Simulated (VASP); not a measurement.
ZnPt:

```xyz
2
Lattice="2.8640 0.0000 0.0000 0.0000 2.8640 0.0000 0.0000 0.0000 3.5100" Properties=species:S:1:pos:R:3 pbc="T T T"
Zn    1.4320    1.4320    1.7550
Pt    0.0000    0.0000    0.0000
```

Base run:

| Quantity | Value |
| --- | --- |
| Program | VASP 6.6.1 |
| Functional | PBE |
| Potentials or basis | VASP PAW PBE potentials, release 64 (Zn, Pt) |
| Cutoff | 520 eV |
| k mesh | 14 × 14 × 12 |
| Occupations | fermi-dirac, width 0.03 eV |
| Spin | no spin polarisation |

Its results: band gap on the k mesh none (metal or under the smearing width); pressure 2.8 GPa.

**Question.** The run is repeated on the same cell with these changes: functional from PBE to PBEsol; further incar settings from ALGO = Fast; EDIFF = 1e-08; NBANDS = 18 to ALGO = Fast; EDIFF = 1e-07; NBANDS = 18. What comes out?

**Answer.** Band gap on the k mesh none (metal or under the smearing width); pressure -5.5 GPa.

Caveats: the PAW data sets were made with another functional, which shifts forces and pressure a little (some runs).

Cost: of two timed runs behind this (inputs of 2 atoms), the shorter needed 42 s of wall time and the longer 48 s, on one MPI rank of Intel Xeon 6975P-C (Granite Rapids). Among them: PBEsol single point, 42 s. Launch command: `mpirun -np 1 vasp_std > vasp.out`. The hosts were shared with other jobs.
